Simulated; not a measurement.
## Choice of functional: SnP

```
CELL_PARAMETERS angstrom
-1.92034 1.92034 3.03504
1.92034 -1.92034 3.03504
1.92034 1.92034 -3.03504
ATOMIC_POSITIONS crystal
Sn 0.00061 0.00061 0.00000
P 0.57139 0.57139 0.00000
```

Atom numbers follow the list: Sn1, P2.

Structure from Materials Project entry mp-7526 (possibly hypothetical), not relaxed further.

Spin–orbit coupling is left out, though it moves levels of the heavy atoms by tenths of an eV or more.

One fixed cell is solved with several functionals by frozen-core PAW, scalar-relativistically. A positive pressure means that the functional wants a larger cell.

The PAW files were made with PBE; their cores are remade for each functional.

Numerical set-up: a Γ-centred 12×12×12 k mesh, Fermi–Dirac smearing of 0.08 eV, cutoff 500 eV, no spin polarisation; the PAW files were made with PBE, and the program remakes their frozen cores for this functional.

Cutoffs: r²SCAN 500 eV, LDA 420 eV, PBEsol 420 eV, PBE 420 eV.

```tsv
setting	P (GPa)	lowest level at Γ above −25 eV, from the valence-band top or, without a gap, the Fermi level (eV)
r²SCAN	-0.15	?
LDA	-3.18	-21.45
PBEsol	-1.69	-21.50
PBE	?	-21.60
```

Problem. Give the missing entry: row "PBE", column "P (GPa)".

Solution. 1.45.

Problem. Fill in "lowest level at Γ above −25 eV, from the valence-band top or, without a gap, the Fermi level (eV)" for the row "r²SCAN".

Solution. -22.45.

Time and hardware: 4 timed runs behind this (inputs of 2 atoms) needed 16 to 40 s of wall time each, on one thread (processor not recorded). The program was a development build.
